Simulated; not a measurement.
Set up this calculation, as the native input.

- Task: relaxation of cell and atoms
- Functional: PBE
- Dispersion: D3(BJ)
- Potentials or basis: built-in PAW
- Cutoff: 420 eV (not typed: the program's choice for these potentials)
- k mesh: 7 × 7 × 4
- Occupations: fermi-dirac, width 0.05 eV
- Spin: no spin polarisation

InAs:

```
CELL_PARAMETERS angstrom
4.31140 0.00000 0.00000
-2.15570 3.73378 0.00000
0.00000 0.00000 7.08879
ATOMIC_POSITIONS crystal
In 0.33333 0.66667 0.00059
In 0.66667 0.33333 0.50059
As 0.33333 0.66667 0.37491
As 0.66667 0.33333 0.87491
```

Measurements of this composition are mostly on another form, of space group No. 216.

The input as run:

input.yaml

```yaml
crystal:
  lattice:
    - [4.3113997005, 0.0, 0.0]
    - [-2.1556998503, 3.7337816665, 0.0]
    - [0.0, 0.0, 7.08878558]
  atoms:
    - { symbol: In, position: [0.3333333333, 0.6666666667, 0.00058814] }
    - { symbol: In, position: [0.6666666667, 0.3333333333, 0.50058814] }
    - { symbol: As, position: [0.3333333333, 0.6666666667, 0.37491186] }
    - { symbol: As, position: [0.6666666667, 0.3333333333, 0.87491186] }
hamiltonian:
  xc: pbe
  pseudopotentials: { kind: paw }
  dispersion: d3bj
kpoints:
  mp_grid: { grid: [7, 7, 4] }
scf:
  occupations: { method: fermi_dirac, width: 0.05 }
output:
  forces: true
  stress: true
relax:
  f_tol: 0.01
  max_steps: 40
  cell: { stress_tol: 0.05 }
```

Potentials or basis: built-in PAW.

The run is started by

```sh
$ dft run input.yaml --threads 2 --pin off --max-ram 5120MiB --backend cpu --events-out ev --progress --plain --runs-dir out
```

Results of the run:

* Relaxed volume: 28.55 Å³/atom
* Relaxed cell: a = 4.312 Å, b = 4.312 Å, c = 7.093 Å, α = 90.00°, β = 90.00°, γ = 120.00°
* Space group after relaxing (to 0.05 Å): P6_3mc (No. 186)
* Energy gained by relaxing: 0.0 meV/atom
* Ionic steps: 3
* Pressure after relaxing: 0.0 GPa
* Largest force after relaxing: 0.007 eV/Å

Caveat: the plane-wave basis is chosen anew once the cell has moved, so the energies of steps on either side of that aren't comparable.

Wall time 6.7 s on 2 threads of INTEL(R) XEON(R) PLATINUM 8581C CPU @ 2.10GHz (Emerald Rapids), on a shared host, peak memory 0.45 GiB.
